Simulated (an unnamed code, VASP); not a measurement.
TlCl in VASP and in the unnamed code

```
Tl Cl
1.0
     0.00000    3.26192    3.26192
     3.26192    0.00000    3.26192
     3.26192    3.26192    0.00000
Tl Cl
1 1
Direct
  0.00000 0.00000 0.00000
  0.50000 0.50000 0.50000
```

Change from the starting cell: volume scaled by 1.04.

Alike in both runs: task single point; functional PBE; k mesh 7 × 7 × 7; occupations fermi-dirac, width 0.05 eV; no spin polarisation.

```csv
,VASP,unnamed code
version,VASP 6.6.1,unnamed code
potentials or method,"VASP PAW PBE potentials, release 64 (Tl_d, Cl)",unnamed-code PAW
plane-wave cutoff (eV),520,420
valence electrons in the cell,20,20
```

VASP gave:

| Item | Value |
| --- | --- |
| gap on the k mesh at the Fermi level (eV) | 2.82 |
| least direct gap on the mesh (eV) | 2.82 |
| pressure (GPa) | 0.0 |

Question: What did the unnamed code give for the same quantities?

Answer: gap on the k mesh at the Fermi level (eV): 2.82; least direct gap on the mesh (eV): 2.82; pressure (GPa): 0.1.

With one functional, cell and mesh, what is left measures potentials, basis and numerics.

Caveats: spin-orbit coupling is left out, which as a rule narrows the gap of such compounds by several tenths of an eV; an odd mesh through Γ misses points on the zone boundary, where band edges often lie (VASP); odd divisions of the mesh miss points on the zone boundary, where band edges often lie, so the gap on the mesh can be too wide (unnamed code).

How long it took:

|  | VASP | unnamed code |
| --- | --- | --- |
| wall time | not given | 0.81 s |
| run on | 1 core | 2 threads |
| processor | Intel Xeon 6975P-C (Granite Rapids) | Arm Neoverse V1 |
| launch command | `mpirun -np 1 vasp_std > vasp.out` | `dft run input.yaml --threads 2 --pin off --max-ram 5120MiB --backend cpu --events-out ev --progress --plain --runs-dir out` |

Each run was timed once on a shared host, so it is rough. A time includes anything else that the run computed. The unnamed code was a development build.
